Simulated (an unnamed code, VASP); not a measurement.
# One calculation of SnS2, two programs

```
S Sn
1.0
     3.66465    0.00000    0.00000
    -1.83232    3.17368    0.00000
     0.00000    0.00000   31.91554
S Sn
2 1
Direct
  0.00000 0.00000 0.45351
  0.66667 0.33333 0.54652
  0.33333 0.66667 0.50001
```

Alike in both runs: functional PBE; dispersion D3(BJ); k mesh 9 × 9 × 1; occupations gaussian, width 0.02 eV; no spin polarisation.

The unnamed code relaxed the structure, and its values are those at the end. VASP's run is a single point on that final structure, the one shown.

```csv
,VASP,unnamed code
version,VASP 6.6.1,unnamed code
potentials or method,"VASP PAW PBE potentials, release 64 (S, Sn_d)","scalar-relativistic, plane waves, PAW"
plane-wave cutoff (eV),520,420
valence electrons in the cell,26,26
```

|  | VASP | unnamed code | unnamed code less VASP |
| --- | --- | --- | --- |
| gap on the k mesh at the Fermi level (eV) | 1.63 | 1.64 | +0.001 |
| least direct gap on the mesh (eV) | 1.88 | 1.88 | 0.000 |
| rms of the force components (eV/Å) | 0.004 | 0.001 | -0.0030 |

With one functional, cell and mesh, what is left measures potentials, basis and numerics.

Caveats: spin-orbit coupling is left out, which moves the levels of the heavy elements.
